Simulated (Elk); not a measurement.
# VRu: computed DOS

```cif
data_structure
_symmetry_space_group_name_H-M 'P4/mmm'
_symmetry_Int_Tables_number 123
_cell_length_a 2.9600
_cell_length_b 2.9600
_cell_length_c 3.0900
_cell_angle_alpha 90.000
_cell_angle_beta 90.000
_cell_angle_gamma 90.000
_cell_volume 27.07
loop_
_atom_site_label
_atom_site_type_symbol
_atom_site_symmetry_multiplicity
_atom_site_Wyckoff_symbol
_atom_site_fract_x
_atom_site_fract_y
_atom_site_fract_z
_atom_site_occupancy
V1 V 1 d 0.50000 0.50000 0.50000 1
Ru1 Ru 1 a 0.00000 0.00000 0.00000 1
```

The runs use the primitive cell with vectors (2.960, 0.000, 0.000), (0.000, 2.960, 0.000), (0.000, 0.000, 3.090) Å, to which the k mesh refers.

The geometry is COD entry 1527436, unchecked; take it as a test cell.

Runs of this kind can end on a higher state of the open shell or of the magnetic order, so this needn't be the ground state of the method.

Computed with DFT, PBE, all-electron APW+lo, Dirac cores, scalar-relativistic bands in Elk 11.2.3 with local patches.

Settings: a Γ-centred 11×11×11 k mesh, Fermi–Dirac smearing of 0.0544 eV, R·Kmax = 8 on the mean sphere radius, lmax = 10, spin-polarised from start moments V1 up, ending with a cell moment of 0.39 μB; no run of a second program bears this one out, and levels, gaps and moments can depend on Elk's basis and start.

States per eV and cell, averaged over 0.6 eV, from -7.8 to 6.4 eV, with energies (bin centres) from the Fermi level; empty bins are left out. The partial columns, the largest 3 alone, are parts inside the muffin-tin spheres by angular momentum, or the part between the spheres (interstitial), summed over atoms of an element and both spins.

```csv
E (eV),spin-up,spin-down,Ru d,V d,interstitial
-7.6,0.03,0.03,0.00,0.00,0.03
-7.1,0.07,0.07,0.00,0.00,0.08
-6.5,0.11,0.11,0.01,0.00,0.12
-5.9,0.25,0.21,0.07,0.02,0.22
-5.3,0.97,0.86,0.64,0.19,0.70
-4.8,1.41,1.41,1.24,0.37,0.93
-4.2,1.33,1.31,1.30,0.39,0.76
-3.6,1.51,1.49,1.61,0.55,0.70
-3.0,1.32,1.32,1.42,0.54,0.56
-2.4,1.57,1.54,1.61,0.63,0.67
-1.9,1.15,1.22,0.99,0.56,0.58
-1.3,0.52,0.61,0.43,0.27,0.30
-0.7,0.40,0.31,0.17,0.30,0.17
-0.1,1.57,0.89,0.63,1.41,0.33
0.5,2.26,2.31,1.44,2.54,0.47
1.0,1.89,2.03,1.16,2.31,0.35
1.6,1.36,1.46,0.60,1.92,0.22
2.2,0.67,1.04,0.45,1.07,0.13
2.8,0.32,0.40,0.18,0.38,0.09
3.3,0.32,0.34,0.14,0.28,0.13
3.9,0.29,0.30,0.13,0.22,0.14
4.5,0.27,0.28,0.12,0.18,0.14
5.1,0.25,0.26,0.10,0.15,0.14
5.7,0.23,0.24,0.09,0.13,0.14
6.2,0.21,0.22,0.08,0.10,0.14
```

Q: Which of the resolved shells contributes most within 0.3 eV of the Fermi level?

A: V d, with 57 % of all states there; Ru d follows with 28 %.

Q: Where is the centre of the filled Ru d states between -15 eV and the top of the filled states?

A: -3.24 eV from the Fermi level.

Time and hardware: the Elk run behind this (2 atoms in its input) took 6.8 min on one thread (processor not recorded).
